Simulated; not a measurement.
input.yaml

```yaml
crystal:
  lattice:
    - [0.0, 2.5422164298, 2.5422164298]
    - [2.5422164298, 0.0, 2.5422164298]
    - [2.5422164298, 2.5422164298, 0.0]
  atoms:
    - { symbol: Th, position: [0.0, 0.0, 0.0] }
hamiltonian:
  xc: blyp
  pseudopotentials:
    kind: paw
    paw:
      Th: "pseudopotentials/Th.paw"
basis:
  ecutwfc: 420
  fft_grid_basis: typed
kpoints:
  mp_grid: { grid: [6, 6, 6], shift: [0, 0, 0] }
magnetization:
  spin_polarized: false
scf:
  occupations: { method: fermi_dirac, width: 0.1 }
```

Terminal output

```
Engine: dft, x86_64-unknown-linux-gnu
Pseudopotentials: kind: paw
Pseudopotential: Th, paw, valence charge 12, recommended cutoff 420 eV (normal) 
Functional definition: BLYP
  parameter beta = 0.0042
  parameter a = 0.04918
  parameter b = 0.132
  parameter c = 0.2533
  parameter d = 0.349
  exchange = b88_x(beta = beta)
  correlation = lyp_c(a = a, b = b, c = c, d = d)
Crystal: 1 atoms, lattice volume = 32.860 Å³
Basis set: ecut = 420 eV, 645 PW (Γ), exchange–correlation on 50×50×50 points (8 copies of the dense FFT grid, shifted against one another)
Bands: 10, of which v1, the nominal top of the filled ones, is band 6 counted from 1 (5 counted from 0)
Symmetry: 48 space group operations
Space group: Fm-3m (ITA 225), of the structure as read, at distance tolerance 3.2e-5 Å
k-points: 16 of 216
Non-local potential: Th, projectors of the file, l = 0: 3, l = 1: 2, l = 2: 2, l = 3: 3
PAW form: soft (Blöchl's): semilocal exchange-correlation on the pseudo side does not see the compensation charge
PAW frozen core: Th, regenerated for the run's functional, and the local potential with it (the file was generated under x = pbe(κ = 0.804, μ = 0.2195149727645171), c = pbe(β = 0.06672455060314922))
PAW one-centre angular grid: Th, 590 points (default); XC on 64 Gauss nodes
Initial density: superposition of atomic densities (neutral atoms: chi_scale 0, normalization atom), corrected by the library's trained network
Initial wavefunctions: pseudopotential atomic-orbital guess
Functional: x = b88, c = lyp
SCF iter   1: F=—  HF=-13265.478137 eV  |F-HF|=—  |Δ(HF+E_count)|=         —  Δρ=7.81e-3  dr2=2.38e-2  ethr=1.77e-3  ⟨swp⟩=4.2  Hψ=782  notcnv=0
SCF iter   2: F=—  HF=-13265.473406 eV  |F-HF|=—  |Δ(HF+E_count)|=   4.73e-3  Δρ=2.57e-3  dr2=9.53e-4  ethr=1.99e-4  ⟨swp⟩=2.9  Hψ=441  notcnv=0
SCF iter   3: F=—  HF=-13265.474299 eV  |F-HF|=—  |Δ(HF+E_count)|=   8.93e-4  Δρ=1.22e-3  dr2=1.97e-4  ethr=7.95e-6  ⟨swp⟩=2.1  Hψ=193  notcnv=0
SCF iter   4: F=—  HF=-13265.474623 eV  |F-HF|=—  |Δ(HF+E_count)|=   3.24e-4  Δρ=1.02e-4  dr2=1.48e-6  ethr=1.64e-6  ⟨swp⟩=2.2  Hψ=238  notcnv=0
SCF iter   5: F=—  HF=-13265.474629 eV  |F-HF|=—  |Δ(HF+E_count)|=   5.86e-6  Δρ=6.06e-6  dr2=1.00e-8  ethr=1.23e-8  ⟨swp⟩=2.1  Hψ=245  notcnv=0
SCF iter   6: F=-13265.474629 eV  HF=-13265.474629 eV  |F-HF|=9.09e-11  |Δ(HF+E_count)|=   7.53e-9  Δρ=7.92e-7  dr2=2.08e-10  ethr=8.37e-11  ⟨swp⟩=1.0  Hψ=484  notcnv=0
SCF 1 converged in 6 iterations: F = -13265.474629 eV  dr2 = 2.08e-10
SCF converged after 6 iterations
Free energy (F): -13265.474629 eV
Harris-Foulkes:  -13265.474629 eV  (|F-HF|=9.09e-11)
Internal energy: -13265.442151 eV  (E = F + TS)
E sigma→0 (E₀):  -13265.458390 eV
Entropy (-TS):   -0.032478 eV (-32.478 meV/atom)
Fermi energy:    15.840296 eV
--- Per-component energies (eV) ---
  E_band       = 1.431106
  E_kinetic    = 225.456433
  E_local      = -329.117424  (includes V_loc(G=0)·N_el)
  E_nonlocal   = 160.307897
  E_hartree    = 81.968602
  E_xc         = -383.649064
  E_vxc        = -171.535413  (∫ρ·V_xc dr)
  E_paw        = -12085.611931  (= ΣΔE_a)
  E_vpaw       = -47.617793  (= ΣTr[D̂ρ^β])
  E_aug_tail   = -0.000001  (compensation charges beyond the density's cutoff)
  E_ewald      = -934.906232
  E_core_change = 0.109569  (= ΣΔE_core)
  E_smearing   = -0.032478  (= −TS)
  E_closure    = -0.000000  (closes the sum)
  Σ components = -13265.474629   (vs F -13265.474629, Δ=0.00e0)
```

The run behind this took 0.29 s of wall time on 4 threads (processor not recorded). The program was a development build.
